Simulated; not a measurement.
A 3-atom cell of K2S started from a crystallographic database, relaxed with r2SCAN: the symmetry is Fm-3m (No. 225, cubic); a = 7.405 Å in the conventional setting, 33.84 Å³ an atom. K has 4 S at 3.21 Å; S has 8 K at 3.21 Å. The cell was then strained (x, y and z are the cube axes), with the atoms relaxed again; stress is positive in compression. No spin polarisation and no zero-point or thermal motion.

- Uniaxial -2.0 % along x, other directions held: r2SCAN's stress changes by +0.72 GPa along the strain and +0.27 GPa across it.
- Isotropic -1.12 % on every length: the pressure changes by +0.74 GPa, and the HSE06 gap (X → Γ) goes from 3.309 to 3.406 eV.

**Estimate C₁₁, C₁₂ and the bulk modulus from the uniaxial step.** With compression positive, C₁₁ ≈ −Δσ∥/ε = (-0.72)/(-0.0200) = 36 GPa and C₁₂ ≈ (-0.27)/(-0.0200) = 14 GPa; B = (C₁₁ + 2C₁₂)/3 = 21 GPa. A one-sided step carries third-order terms: it reads high by some per cent.

**What bulk modulus does the isotropic step give?** Δ ln V = 3 ln(0.9888) = -0.0338, so B ≈ −ΔP/Δ ln V = 22 GPa, against 21 GPa from C₁₁ and C₁₂; one-sided steps of finite size carry third-order terms.

**Give the volume deformation potential of that gap and its pressure coefficient.** a_V = ΔE_g/Δ ln V = (+0.097)/(-0.0338) = -2.87 eV; dE_g/dP = −a_V/B = +131 meV/GPa, with HSE06's gap and r2SCAN's modulus.

The meshes of the hybrids are coarse, so their gaps aren't converged to the digits shown.

Wall time of the runs with 3 atoms in the input: r2SCAN single point (3 runs), 1.8 to 2.9 s each; HSE06 single point (2 runs), 24 to 31 s each. They ran on 4 threads of Arm Neoverse N1 or Intel Xeon Platinum 8488C (Sapphire Rapids). The times give a sense of scale, and aren't a controlled comparison. The hosts were shared, so the times are rough. The program was a development build.
